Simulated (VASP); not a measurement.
Crystal: AlGaN2.

```xyz
4
Lattice="3.1453 0.0000 0.0000 -1.5726 2.7239 0.0000 0.0000 0.0000 5.0969" Properties=species:S:1:pos:R:3 pbc="T T T"
Al    0.0000    0.0000    5.0931
Ga    1.5726    0.9080    2.5340
N     1.5726    0.9080    0.5699
N     0.0000    0.0000    3.2017
```

The cell comes from a database or a generator and needn't be the stable form of this composition.

| Quantity | Value |
| --- | --- |
| Program | VASP 6.6.1 |
| Task | relaxation of cell and atoms |
| Functional | PBE |
| Potentials or basis | VASP PAW PBE potentials, release 64 (Al, Ga_d, N) |
| Cutoff | 600 eV |
| k mesh | 6 × 6 × 4 |
| Occupations | gaussian, width 0.1 eV |
| Spin | no spin polarisation |

At the start: pressure 4.8 GPa; volume 10.92 Å³/atom.

Problem. How do energy, volume and symmetry change on relaxing?

Solution. Over 3 steps the energy falls by 4.0 meV/atom and the volume is 11.19 Å³/atom (+2.5 %); space group P3m1 (No. 156, to 0.05 Å).

Step by step:
| step | energy change (eV) | largest force (eV/Å) | pressure (GPa) | volume (Å³) |
| --- | --- | --- | --- | --- |
| 1 | 0.0000 | 0.0392 | 4.77 | 43.67 |
| 2 | -0.0040 | 0.0426 | -3.82 | 45.75 |
| 3 | -0.0161 | 0.0186 | -0.02 | 44.77 |

Final structure:
```
Al Ga N
1.0
     3.17128    0.00000    0.00000
    -1.58564    2.74641    0.00000
     0.00000    0.00000    5.14009
Al Ga N
1 1 2
Direct
  0.00000 0.00000 0.99938
  0.66667 0.33333 0.49718
  0.66667 0.33333 0.11160
  0.00000 0.00000 0.62823
```

Cost: the PBE cell relaxation behind this (4 atoms in its input) took 45 s of wall time on one MPI rank of Intel Xeon Platinum 8488C (Sapphire Rapids). Launch command: `mpirun -np 1 vasp_std > vasp.out`. The host was shared with other jobs.
